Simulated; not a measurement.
AlAs:

```
As Al
1.0
     0.00000    2.83040    2.83040
     2.83040    0.00000    2.83040
     2.83040    2.83040    0.00000
As Al
1 1
Direct
  0.75000 0.75000 0.75000
  0.00000 0.00000 0.00000
```

```yaml
Program: an electronic-structure code
Task: relaxation of cell and atoms
Functional: BLYP
Potentials_or_basis: all-electron LAPW, scalar-relativistic
Basis_error_allowed: 0.001 eV/atom
k_mesh: 8 × 8 × 8
Occupations: fermi-dirac, width 0.05 eV
Spin: no spin polarisation
```

At the start: volume 22.67 Å³/atom.

Question: How do energy, volume and symmetry change on relaxing?

Answer: Over 5 steps the energy falls by 24.2 meV/atom and the volume is 24.34 Å³/atom (+7.4 %); space group F-43m (No. 216, to 0.05 Å).

The path:
```tsv
step	energy change (eV)	largest force (eV/Å)	volume (Å³)
1	0.0000	0.0000	45.35
2	-0.0468	0.0000	48.07
3	-0.0483	0.0000	48.62
4	-0.0483	0.0000	48.69
5	-0.0483	0.0000	48.69
```

Final structure:
```
As Al
1.0
     0.00000    2.89817    2.89817
     2.89817    0.00000    2.89817
     2.89817    2.89817    0.00000
As Al
1 1
Cartesian
  4.3473 4.3473 4.3473
  0.0000 0.0000 0.0000
```

Cost: the BLYP cell relaxation behind this (2 atoms in its input) took 35 s (wall time) on one thread of Intel Xeon Platinum 8259CL (Skylake/Cascade Lake), with a peak memory of 0.34 GiB. The host was shared with other jobs. The program was a development build.
